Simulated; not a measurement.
**Ba6Lu2W3O18: gradients before and after relaxing the atoms**

Start: a COD entry, atoms as given.

Space group R-3m:H (No. 166); a = 5.8490, c = 42.5650 Å, γ = 120.00°.

```csv
site,Wyckoff,site symmetry,x,y,z
Ba1,6c,3m,0.0000,0.0000,0.1840
Ba3,6c,3m,0.0000,0.0000,0.3630
Ba5,6c,3m,0.0000,0.0000,0.0850
Lu,6c,3m,0.0000,0.0000,0.2770
W9,3a,-3m,0.0000,0.0000,0.0000
W10,6c,3m,0.0000,0.0000,0.4530
O12,18h,.m,0.8337,0.1663,0.4723
O18,18h,.m,0.1670,0.8330,0.6940
O24,18h,.m,0.8337,0.1663,0.5833
```

One atom of each set is listed; the run and its k-mesh use a cell of 29 atoms with edges of 14.58, 14.58, 14.58 Å.

All values are calculated (DFT, PBE, plane waves and PAW, scalar-relativistic, 420 eV cutoff, Γ-centred 4×4×4 k-points, Fermi–Dirac smearing 0.02 eV), not measured.

The largest force at the start is 4.6 eV/Å. Relaxing the ions at fixed cell moves them by 0.170 Å at most (atom 10, W) and 0.120 Å rms.

| site | moved (Å) | first shell before | first shell after | V_zz before (10²¹ V/m²) | η before |
| --- | --- | --- | --- | --- | --- |
| Ba1 | 0.152 | 3 O at 2.56 Å; also 6 O at 2.96 Å | 12 O at 2.79–3.16 Å | -7.93 | 0.00 |
| Ba3 | 0.034 | 12 O at 2.84–2.96 Å | 12 O at 2.80–3.00 Å | -4.29 | 0.00 |
| Ba5 | 0.130 | 12 O at 2.85–2.98 Å | 12 O at 2.72–3.08 Å | 5.29 | 0.00 |
| Lu | 0.075 | 6 O at 2.05–2.09 Å | 6 O at 2.14–2.25 Å | -0.27 | 0.00 |
| W9 | 0.000 | 6 O at 2.05 Å | 6 O at 1.93 Å | 3.72 | 0.00 |
| W10 | 0.170 | 6 O at 1.88–2.29 Å | 6 O at 1.85–2.05 Å | 17.98 | 0.00 |
| O12 | 0.117 | 1 W at 1.88 Å | 1 W at 1.85 Å | -1.59 | 0.56 |
| O18 | 0.115 | 1 W at 2.05 Å, 1 Lu at 2.09 Å, angle 179° | 1 W at 1.93 Å, 1 Lu at 2.25 Å, angle 177° | 1.50 | 0.01 |
| O24 | 0.132 | 1 Lu at 2.05 Å, 1 W at 2.29 Å, angle 172°; also 1 Ba at 2.84 Å | 1 W at 2.05 Å, 1 Lu at 2.14 Å, angle 172° | 3.92 | 0.02 |

(1) What are V_zz and η after the relaxation?

Results:

(1) 

```json
{"site": "Ba1", "V_zz after": "0.052", "η after": "0.00", "change of V_zz": "+7.98"}
{"site": "Ba3", "V_zz after": "-3.77", "η after": "0.00", "change of V_zz": "+0.52"}
{"site": "Ba5", "V_zz after": "-0.18", "η after": "0.00", "change of V_zz": "-5.47"}
{"site": "Lu", "V_zz after": "2.68", "η after": "0.00", "change of V_zz": "+2.95"}
{"site": "W9", "V_zz after": "2.70", "η after": "0.00", "change of V_zz": "-1.02"}
{"site": "W10", "V_zz after": "10.83", "η after": "0.00", "change of V_zz": "-7.15"}
{"site": "O12", "V_zz after": "-1.86", "η after": "0.04", "change of V_zz": "-0.27"}
{"site": "O18", "V_zz after": "0.78", "η after": "0.12", "change of V_zz": "-0.72"}
{"site": "O24", "V_zz after": "1.89", "η after": "0.14", "change of V_zz": "-2.03"}
```

The largest change of V_zz is on Ba1, from -7.93 to 0.052. Small gradients that grow severalfold: Lu (-0.27 to 2.68). In per cent, |V_zz| changes by -12 on Ba, -40 to -27 on W, -52 to +17 on O (all sites that start above 0.5, bar those whose gradient vanishes or changes sign or whose main axis turns by over 40°). Where |V_zz| stays above 0.1, η moves most on O12, from 0.56 to 0.04. V_zz changes sign on Ba1 (same axis), Ba5 (same axis), Lu (same axis). Forces this large mark an entry whose positions are poorly determined or wrongly transcribed.

Without spin–orbit coupling the gradients at and beside Lu and W can be off by some per cent, at some sites by more.
Before: The database positions are far from the calculated equilibrium, so these values describe the entry as written and may be far from the real compound's.
After: The database positions were far from equilibrium, so the relaxed structure may not be the compound's real one.

Of two timed runs behind this (inputs of 29 atoms), the shorter needed 1.7 min of wall time and the longer 13 min, on one thread of Arm Neoverse V2. Launch command: `dft run input.yaml --threads 1 --pin off --max-ram 3072MiB --backend cpu --events-out ev --progress --plain --runs-dir out`. The hosts were shared with other jobs. The program was a development build.
